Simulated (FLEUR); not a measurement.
# TiW (Cmmm) in FLEUR: notebook, part 2 of 2

FLEUR MaX-R8.1 (later development tree). Earlier steps stand in the parts before.

## 5. Equation of state, r2SCAN, 16.06 Å³/atom

Changes to inp.xml since step 4:

```diff
@@ -27,3 +27,3 @@
       <xi:include xmlns:xi="http://www.w3.org/2001/XInclude" href="sym.xml"> </xi:include>
-      <bulkLattice scale="0.9864848297">
+      <bulkLattice scale="1.0000000000">
          <bravaisMatrix>
```

Launch:

```
inpgen -f crystal.txt -profile fastHighL
# inp.xml edited to the form shown
fleur_MPI
```

Wall time 3.3 min (1 thread of Arm Neoverse V2, shared host); peak memory 0.12 GiB.

It converged, with:

* Free energy: -463104.0875 eV
* Band gap on the k mesh: none (metal or under the smearing width)
* Valence electrons inside the program's atomic spheres: W 25.43; Ti 9.72 (radii W 2.34, Ti 2.08 bohr)

Caveat: the meta-GGA is that of a development version, with a GGA for the radial functions and cores and without core tails.

## 6. Equation of state, r2SCAN, 16.70 Å³/atom (volume scaled by 1.04)

Changes to inp.xml since step 5:

```diff
@@ -27,3 +27,3 @@
       <xi:include xmlns:xi="http://www.w3.org/2001/XInclude" href="sym.xml"> </xi:include>
-      <bulkLattice scale="1.0000000000">
+      <bulkLattice scale="1.0131594038">
          <bravaisMatrix>
```

Potentials or basis: all-electron, FLAPW.

Launch:

```
inpgen -f crystal.txt -profile fastHighL
# inp.xml edited to the form shown
fleur_MPI
```

Run time: 3.7 min. Hardware: 1 thread of Arm Neoverse V2, shared host; peak memory 0.12 GiB.

The run converged. Its results:

- Free energy: -463104.0509 eV
- Band gap on the k mesh: none (metal or under the smearing width)
- Valence electrons inside the program's atomic spheres: W 25.37; Ti 9.68 (radii W 2.34, Ti 2.08 bohr)

Caveat: the meta-GGA is that of a development version, with a GGA for the radial functions and cores and without core tails.

## 7. Equation of state, r2SCAN, 17.02 Å³/atom (volume scaled by 1.06)

Changes to inp.xml since step 6:

```diff
@@ -27,3 +27,3 @@
       <xi:include xmlns:xi="http://www.w3.org/2001/XInclude" href="sym.xml"> </xi:include>
-      <bulkLattice scale="1.0131594038">
+      <bulkLattice scale="1.0196128224">
          <bravaisMatrix>
```

Launch:

```
inpgen -f crystal.txt -profile fastHighL
# inp.xml edited to the form shown
fleur_MPI
```

Run time: 3.7 min. Hardware: 1 thread of Arm Neoverse V2, shared host; peak memory 0.12 GiB.

It converged, with:

| Property | Result |
| --- | --- |
| Free energy | -463104.0119 eV |
| Band gap on the k mesh | none (metal or under the smearing width) |
| Valence electrons inside the program's atomic spheres | W 25.34; Ti 9.66 (radii W 2.34, Ti 2.08 bohr) |

Caveat: the meta-GGA is that of a development version, with a GGA for the radial functions and cores and without core tails.

## 8. Equation of state, r2SCAN

Potentials or basis: all-electron, FLAPW.

No new run: the results of the series are fitted here.

What came out:

- Equilibrium volume: 16.00 Å³/atom
- Bulk modulus at fixed shape and positions: 205 GPa

Energy against volume, from the lowest point:
```
volume (Å³/atom)  energy (meV/atom)
          15.092              35.81
          15.413              14.34
          16.055               0.00
          16.697              18.29
          17.018              37.80
```

Caveat: the meta-GGA is that of a development version, with a GGA for the radial functions and cores and without core tails; the cell was scaled at fixed shape and fractional positions, which overstates the stiffness of a crystal with free parameters, most of all of layers and chains.
